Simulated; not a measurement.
# SnS2 (Berndtite-2T) (P-3m1): convergence with k mesh

Aim: find how far k mesh must go before the results for SnS2 (Berndtite-2T) settle, at PBE. This setting moves, with any that are tied to it; all else stays.

All numbers are computed with an electronic-structure code; they aren't measurements. Logs are shortened: lines on timing, memory, paths and dates and some standing lists are left out, and cuts for length are marked.

## Step 1: The crystal as given

It takes space group P-3m1 (No. 164, trigonal). Conventional cell: a = 3.639 Å, b = 3.639 Å, c = 5.868 Å, α = 90.00°, β = 90.00°, γ = 120.00°. Sn (site symmetry -3m) has 6 S at 2.56 Å as nearest neighbours. S (site symmetry 3m) is surrounded by 3 Sn at 2.56 Å.

## Step 2: With k mesh 3 × 3 × 2

The input, input.yaml:

```yaml
crystal:
  lattice:
    - [3.639, 0.0, 0.0]
    - [-1.8195, 3.1514664444, 0.0]
    - [0.0, 0.0, 5.868]
  atoms:
    - { symbol: Sn, position: [0.0, 0.0, 0.0] }
    - { symbol: S, position: [0.6666666667, 0.3333333333, 0.75] }
    - { symbol: S, position: [0.3333333333, 0.6666666667, 0.25] }
hamiltonian:
  xc: pbe
  pseudopotentials: { kind: paw }
kpoints:
  mp_grid: { grid: [3, 3, 2] }
scf:
  occupations: { method: fermi_dirac, width: 0.05 }
output:
  forces: true
  stress: true
  eigenvalues: true
```

Potentials or basis: built-in PAW.

The run is started by

```bash
$ dft run input.yaml --threads 2 --pin off --max-ram 5632MiB --backend cpu --events-out ev --progress --plain --runs-dir out
```

The log of the run:

```text
Warning: RAYON_NUM_THREADS=2 ignored (pool sized by the plan → 2); use --threads N
Engine: dft, aarch64-unknown-linux-gnu
Pseudopotentials: kind: paw
Pseudopotential: Sn, paw, valence charge 14, recommended cutoff 420 eV (normal), Sn.paw
Pseudopotential: S, paw, valence charge 6, recommended cutoff 420 eV (normal), S.paw
Functional definition: PBE
  parameter kappa = 0.804
  parameter beta = 0.06672455060314922
  exchange = pbe_x(kappa = kappa, mu = beta*pi^2/3)
  correlation = pbe_c(beta = beta)
Crystal: 3 atoms, lattice volume = 67.295 Å³
Basis set: ecut = 420 eV, 1315 PW (Γ), exchange–correlation on 50×50×80 points (8 copies of the dense FFT grid, shifted against one another)
Bands: 17, of which v1, the nominal top of the filled ones, is band 13 counted from 1 (12 counted from 0)
Symmetry: 12 space group operations
Space group: P-3m1 (ITA 164), of the structure as read, at distance tolerance 4.1e-5 Å
k-points: 6 of 18
Non-local potential: Sn, projectors of the file, l = 0: 2, l = 1: 2, l = 2: 2, l = 3: 2
Non-local potential: S, projectors of the file, l = 0: 2, l = 1: 2, l = 2: 2
PAW form: soft (Blöchl's): semilocal exchange-correlation on the pseudo side does not see the compensation charge
PAW one-centre angular grid: Sn, 590 points (default); XC on 64 Gauss nodes
PAW one-centre angular grid: S, 110 points (default); XC on 64 Gauss nodes
Initial density: superposition of atomic densities (neutral atoms: chi_scale 0, normalization atom), corrected by the library's trained network
Initial wavefunctions: pseudopotential atomic-orbital guess
Functional: x = pbe(κ = 0.804, μ = 0.2195149727645171), c = pbe(β = 0.06672455060314922)
SCF iter   1: F=—  HF=-7829.084719 eV  |F-HF|=—  |Δ(HF+E_count)|=         —  Δρ=3.33e-3  dr2=8.44e-3  ethr=1.77e-3  ⟨swp⟩=6.3  Hψ=601  notcnv=0
preconditioner: auto → Resta (q_TF=auto, 2.328 Å⁻¹)  ε∞=3.1  [insulator: Δε(μ)=1.910 eV  Ē_g=16.069 eV  σ=0.050 eV  W_gap=1.00  n_scr=22 (ndim 8)  ℏωp=23.1 eV  f_vac=0.022  D(μ)=0.00/eV (n_scr^D=0)  ε∞_Penn≈3.1]
SCF iter   2: F=—  HF=-7829.082422 eV  |F-HF|=—  |Δ(HF+E_count)|=   2.30e-3  Δρ=1.55e-3  dr2=1.71e-3  ethr=3.25e-5  ⟨swp⟩=2.3  Hψ=193  notcnv=0
SCF iter   3: F=—  HF=-7829.082588 eV  |F-HF|=—  |Δ(HF+E_count)|=   1.66e-4  Δρ=5.42e-4  dr2=1.72e-4  ethr=6.58e-6  ⟨swp⟩=2.2  Hψ=137  notcnv=0
SCF iter   4: F=—  HF=-7829.082672 eV  |F-HF|=—  |Δ(HF+E_count)|=   8.47e-5  Δρ=1.21e-4  dr2=1.12e-5  ethr=6.63e-7  ⟨swp⟩=2.8  Hψ=154  notcnv=0
SCF iter   5: F=—  HF=-7829.082773 eV  |F-HF|=—  |Δ(HF+E_count)|=   1.00e-4  Δρ=2.90e-5  dr2=4.83e-7  ethr=4.31e-8  ⟨swp⟩=2.2  Hψ=151  notcnv=0
SCF iter   6: F=-7829.082774 eV  HF=-7829.082774 eV  |F-HF|=8.29e-9  |Δ(HF+E_count)|=   1.24e-6  Δρ=3.77e-6  dr2=9.52e-9  ethr=3.85e-10  ⟨swp⟩=6.3  Hψ=499  notcnv=0
SCF 1 converged in 6 iterations: F = -7829.082774 eV  dr2 = 9.52e-9
SCF converged after 6 iterations
Free energy (F): -7829.082774 eV
Harris-Foulkes:  -7829.082774 eV  (|F-HF|=8.29e-9)
Internal energy: -7829.082774 eV  (E = F + TS)
E sigma→0 (E₀):  -7829.082774 eV
Fermi energy:    7.607598 eV
--- Per-component energies (eV) ---
  E_band       = -115.389507
  E_kinetic    = 403.055047
  E_local      = -1580.691609  (includes V_loc(G=0)·N_el)
  E_nonlocal   = 27.086305
  E_hartree    = 840.237123
  E_xc         = -575.383154
  E_vxc        = -269.679570  (∫ρ·V_xc dr)
  E_paw        = -5343.728584  (= ΣΔE_a)
  E_vpaw       = -375.629895  (= ΣTr[D̂ρ^β])
  E_aug_tail   = 0.000003  (compensation charges beyond the density's cutoff)
  E_ewald      = -1599.657904
  E_smearing   = -0.000000  (= −TS)
  E_closure    = 0.000000  (closes the sum)
  Σ components = -7829.082774   (vs F -7829.082774, Δ=0.00e0)
--- Forces (eV/Å), atoms counted from 1 ---
  atom   1  Sn     0.00000000     0.00000000     0.00000000
  atom   2  S      0.00000000    -0.00000000    -0.16212985
  atom   3  S     -0.00000000     0.00000000     0.16212985
  max |Σ_I F_I| component: 1.36e-31 eV/Å
--- Stress (GPa, compression-positive) ---
        6.745031      -0.000000       0.000000
        0.000000       6.745031      -0.000000
        0.000000      -0.000000       2.804765
  P = ⅓ Tr σ = 5.4316 GPa (54.316 kbar)
--- Band table (eV; the first three rows and the last of 6) ---
  k-point 0: bands = ["-14.3286", "-14.3286", "-14.3000", "-14.2655", "-14.2655", "-7.1863", "-5.0744", "1.0210", "6.0464", "6.0464", "6.3302", "6.3302", "6.7063", "8.6579", "10.3237", "12.1053", "12.1053"]
  k-point 1: bands = ["-14.3286", "-14.3286", "-14.2997", "-14.2655", "-14.2655", "-7.0132", "-5.4514", "2.1323", "4.7410", "5.9585", "5.9585", "6.4704", "6.4704", "9.8151", "10.4064", "11.8418", "11.8418"]
  k-point 2: bands = ["-14.3910", "-14.3020", "-14.2967", "-14.2528", "-14.2397", "-6.0151", "-4.4927", "0.5032", "2.6984", "3.9653", "4.4348", "6.2213", "6.4889", "8.8188", "11.3826", "12.8898", "12.9980"]
  k-point 5: bands = ["-14.3576", "-14.3576", "-14.2600", "-14.2600", "-14.2464", "-4.6272", "-4.6272", "-0.4755", "2.5774", "2.5774", "3.0670", "6.3485", "6.3485", "9.7790", "12.0431", "12.0431", "13.7719"]
```

Run time: 0.39 s. Hardware: 2 threads of Arm Neoverse V2, shared host; peak memory 0.28 GiB.

Results:

- Free energy: -7829.0828 eV
- Pressure: 5.4 GPa
- Largest force: 0.162 eV/Å
- Band gap on the k mesh: 1.89 eV, indirect (least direct gap 1.95 eV)

## Step 3: With k mesh 4 × 4 × 2

Edit input.yaml of step 2 so:

```diff
@@ -13,3 +13,3 @@
 kpoints:
-  mp_grid: { grid: [3, 3, 2] }
+  mp_grid: { grid: [4, 4, 2] }
 scf:
```

Potentials or basis: built-in PAW.

The run is started by

```bash
$ dft run input.yaml --threads 2 --pin off --max-ram 5632MiB --backend cpu --events-out ev --progress --plain --runs-dir out
```

It took 0.45 s on 2 threads of Arm Neoverse V2, shared host; peak memory 0.28 GiB.

What came out:

```yaml
Free_energy: -7829.3322 eV
Pressure: 4.6 GPa
Largest_force: 0.220 eV/Å
Band_gap_on_the_k_mesh: 1.50 eV, indirect (least direct gap 1.97 eV)
```

## Step 4: With k mesh 5 × 5 × 3

Edit input.yaml of step 3 so:

```diff
@@ -13,3 +13,3 @@
 kpoints:
-  mp_grid: { grid: [4, 4, 2] }
+  mp_grid: { grid: [5, 5, 3] }
 scf:
```

The run is started by

```bash
$ dft run input.yaml --threads 2 --pin off --max-ram 5632MiB --backend cpu --events-out ev --progress --plain --runs-dir out
```

Wall time 0.56 s (2 threads of Arm Neoverse V2, shared host); peak memory 0.29 GiB.

Results:

```
Free energy            : -7829.3769 eV
Pressure               : 4.4 GPa
Largest force          : 0.222 eV/Å
Band gap on the k mesh : 1.46 eV, indirect (least direct gap 1.97 eV)
```

## Step 5: With k mesh 6 × 6 × 4

Edit input.yaml of step 4 so:

```diff
@@ -13,3 +13,3 @@
 kpoints:
-  mp_grid: { grid: [5, 5, 3] }
+  mp_grid: { grid: [6, 6, 4] }
 scf:
```

The run is started by

```bash
$ dft run input.yaml --threads 2 --pin off --max-ram 5632MiB --backend cpu --events-out ev --progress --plain --runs-dir out
```

Wall time 0.81 s (2 threads of Arm Neoverse V2, shared host); peak memory 0.31 GiB.

What came out:

```
Free energy            : -7829.3937 eV
Pressure               : 4.3 GPa
Largest force          : 0.244 eV/Å
Band gap on the k mesh : 1.47 eV, indirect (least direct gap 1.95 eV)
```

## Step 6: With k mesh 8 × 8 × 4

Edit input.yaml of step 5 so:

```diff
@@ -13,3 +13,3 @@
 kpoints:
-  mp_grid: { grid: [6, 6, 4] }
+  mp_grid: { grid: [8, 8, 4] }
 scf:
```

Potentials or basis: built-in PAW.

The run is started by

```bash
$ dft run input.yaml --threads 2 --pin off --max-ram 5632MiB --backend cpu --events-out ev --progress --plain --runs-dir out
```

Wall time 1.1 s (2 threads of Arm Neoverse V2, shared host); peak memory 0.33 GiB.

The run converged. Its results:

```yaml
Free_energy: -7829.3990 eV
Pressure: 4.3 GPa
Largest_force: 0.249 eV/Å
Band_gap_on_the_k_mesh: 1.47 eV, indirect (least direct gap 1.95 eV)
```

## Step 7: With k mesh 10 × 10 × 5

Edit input.yaml of step 6 so:

```diff
@@ -13,3 +13,3 @@
 kpoints:
-  mp_grid: { grid: [8, 8, 4] }
+  mp_grid: { grid: [10, 10, 5] }
 scf:
```

The run is started by

```bash
$ dft run input.yaml --threads 2 --pin off --max-ram 5632MiB --backend cpu --events-out ev --progress --plain --runs-dir out
```

Run time: 1.7 s. Hardware: 2 threads of Arm Neoverse V2, shared host; peak memory 0.34 GiB.

The run converged. Its results:

- Free energy: -7829.3996 eV
- Pressure: 4.3 GPa
- Largest force: 0.249 eV/Å
- Band gap on the k mesh: 1.46 eV, indirect (least direct gap 1.95 eV)

## Step 8: With k mesh 12 × 12 × 6

Edit input.yaml of step 7 so:

```diff
@@ -13,3 +13,3 @@
 kpoints:
-  mp_grid: { grid: [10, 10, 5] }
+  mp_grid: { grid: [12, 12, 6] }
 scf:
```

The run is started by

```bash
$ dft run input.yaml --threads 2 --pin off --max-ram 5632MiB --backend cpu --events-out ev --progress --plain --runs-dir out
```

It took 2.7 s on 2 threads of Arm Neoverse V2, shared host; peak memory 0.38 GiB.

It converged, with:

```
Free energy            : -7829.3996 eV
Pressure               : 4.3 GPa
Largest force          : 0.249 eV/Å
Band gap on the k mesh : 1.42 eV, indirect (least direct gap 1.96 eV)
```

## Step 9: With k mesh 14 × 14 × 8

Edit input.yaml of step 8 so:

```diff
@@ -13,3 +13,3 @@
 kpoints:
-  mp_grid: { grid: [12, 12, 6] }
+  mp_grid: { grid: [14, 14, 8] }
 scf:
```

Potentials or basis: built-in PAW.

The run is started by

```bash
$ dft run input.yaml --threads 2 --pin off --max-ram 5632MiB --backend cpu --events-out ev --progress --plain --runs-dir out
```

Run time: 4.3 s. Hardware: 2 threads of Arm Neoverse V2, shared host; peak memory 0.42 GiB.

The run converged. Its results:

| Property | Result |
| --- | --- |
| Free energy | -7829.3997 eV |
| Pressure | 4.3 GPa |
| Largest force | 0.249 eV/Å |
| Band gap on the k mesh | 1.42 eV, indirect (least direct gap 1.93 eV) |

## Step 10: Result

```
     k mesh  energy less the tightest run, at zero smearing (meV/atom)  pressure (GPa)  largest force (eV/Å)  gap on the mesh (eV)  SCF cycles  CPU time (s)  peak memory (GiB)
  3 × 3 × 2                                                     105.63            5.43                 0.162                 1.892           6          0.66               0.28
  4 × 4 × 2                                                      22.50            4.56                 0.220                 1.500           6          0.78               0.28
  5 × 5 × 3                                                       7.59            4.39                 0.222                 1.462           7          0.98               0.29
  6 × 6 × 4                                                       1.99            4.32                 0.244                 1.467           7           1.5               0.31
  8 × 8 × 4                                                       0.23            4.29                 0.249                 1.467           7             2               0.33
10 × 10 × 5                                                       0.03            4.29                 0.249                 1.462           7           3.2               0.34
12 × 12 × 6                                                       0.01            4.29                 0.249                 1.424           7           5.2               0.38
14 × 14 × 8                                                       0.00            4.29                 0.249                 1.425           7           8.5               0.42
```

Against the tightest run, the energy stays within 1 meV/atom from 8 × 8 × 4 on; the pressure stays within 0.1 GPa from 5 × 5 × 3 on; the largest force stays within 0.005 eV/Å from 8 × 8 × 4 on; the gap on the mesh stays within 0.01 eV from 12 × 12 × 6 on. Meshes of other sizes hit other points, so gaps and Fermi surfaces needn't settle smoothly. The tightest run that finished is the yardstick and may itself not be fully converged.

Caveats: spin-orbit coupling is left out, which moves the levels of the heavy elements; this functional lacks dispersion, which binds the layers, so the pressure and a relaxed spacing across them are unreliable.
